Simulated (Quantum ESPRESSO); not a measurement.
## AgI in Quantum ESPRESSO: the effect of functional

The system is AgI.

```
I Ag
1.0
     0.00000    3.08450    3.08450
     3.08450    0.00000    3.08450
     3.08450    3.08450    0.00000
I Ag
1 1
Direct
  0.50000 0.50000 0.50000
  0.00000 0.00000 0.00000
```

Measurements of this composition are mostly on another form, of space group No. 229.

Alike in all runs:

| Item | Value |
| --- | --- |
| Program | Quantum ESPRESSO 7.5 |
| Task | dielectric tensor |
| Cutoff | 762 eV |
| Density cutoff | 6095 eV |
| k mesh | 6 × 6 × 6, shifted |
| Occupations | fermi-dirac, width 0.05 eV |
| Spin | no spin polarisation |

| functional | potentials or basis | pressure (GPa) | dielectric constant (mean) |
| --- | --- | --- | --- |
| LDA | GBRV 1.5 LDA | ? | ? |
| PBEsol | GBRV 1.5 PBEsol | -3.5 | 7.67 |
| WC | GBRV 1.5 PBE | -3.5 | 7.72 |
| BLYP | GBRV 1.5 PBE | 3.1 | 7.21 |
| AM05 | GBRV 1.5 PBE | -2.7 | 7.60 |

Problem. What does the run with functional LDA give?

Solution. Pressure -5.4 GPa; dielectric constant 7.91 mean.

Caveats: the cell is more than 3 GPa from zero pressure, which shifts response properties (some runs); the potentials were made for another functional, which shifts forces and pressure (some runs).

Time and hardware: 5 timed runs behind this (inputs of 2 atoms) took 3.1 to 3.5 min of wall time each (median 3.4 min), on one thread of Intel Xeon 6975P-C (Granite Rapids). The hosts were shared, so the times are rough.
